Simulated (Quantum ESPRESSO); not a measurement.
## CdTe under changes of volume

One of the cells (35.334 Å³/atom); the others are scaled copies at fixed shape and fractional positions:

```
Te Cd
1.0
     4.63327    0.00000    0.00000
    -2.31663    4.01253    0.00000
     0.00000    0.00000    7.60243
Te Cd
2 2
Direct
  0.66667 0.33333 0.87464
  0.33333 0.66667 0.37464
  0.66667 0.33333 0.50036
  0.33333 0.66667 0.00036
```

Measurements of this composition are mostly on another form, of space group No. 216.

- Program: Quantum ESPRESSO 7.5
- Functional: PBE
- Potentials or basis: SSSP 1.3 efficiency PBE
- Cutoff: 816 eV
- Density cutoff: 6531 eV
- k mesh: 7 × 7 × 4
- Occupations: fermi-dirac, width 0.05 eV
- Spin: no spin polarisation

```tsv
volume (Å³/atom)	energy over the lowest point (meV/atom)	pressure (GPa)	gap on the mesh (eV)	largest force (eV/Å)
33.214	?	?	?	?
33.921	20.28	2.9	0.81	0.007
34.628	9.66	1.9	0.75	0.004
35.334	3.04	1.0	0.69	0.001
36.041	0.00	0.3	0.63	0.002
36.748	0.15	-0.4	0.57	0.004
37.454	3.15	-1.0	0.51	0.007
```

Problem. What does the run at 33.214 Å³/atom give?

Solution. Energy over the lowest point 35.40 meV/atom; pressure 3.9 GPa; gap on the mesh 0.88 eV; largest force 0.011 eV/Å.

Worked out: A Birch-Murnaghan fit of order 3 (a polynomial in V^(-2/3)) to the other rows has its minimum at 36.36 Å³/atom with B0 = V·E''(V) = 35 GPa and B' = 4.8 at fixed shape and positions, which overstates the stiffness. It gives 35.39 meV/atom at 33.214 Å³/atom, against the run's 35.40, and -dE/dV = 4.0 GPa, against 3.9. A straight line through the other rows of the gap, of slope -3.03 eV per unit of ln V (its deformation potential), extrapolates to 0.88 eV, against the run's 0.88.

Energies are extrapolated to zero smearing.

Caveats: spin-orbit coupling is left out, which moves the levels of the heavy elements.

Time and hardware: 7 timed runs behind this (PBE single point; inputs of 4 atoms) took 2.1 to 2.4 min of wall time each (median 2.2 min), on one thread of Arm Neoverse V1. Launch command: `OMP_NUM_THREADS=1 pw.x -in pw.in > pw.out`. The hosts were shared, so the times are rough.
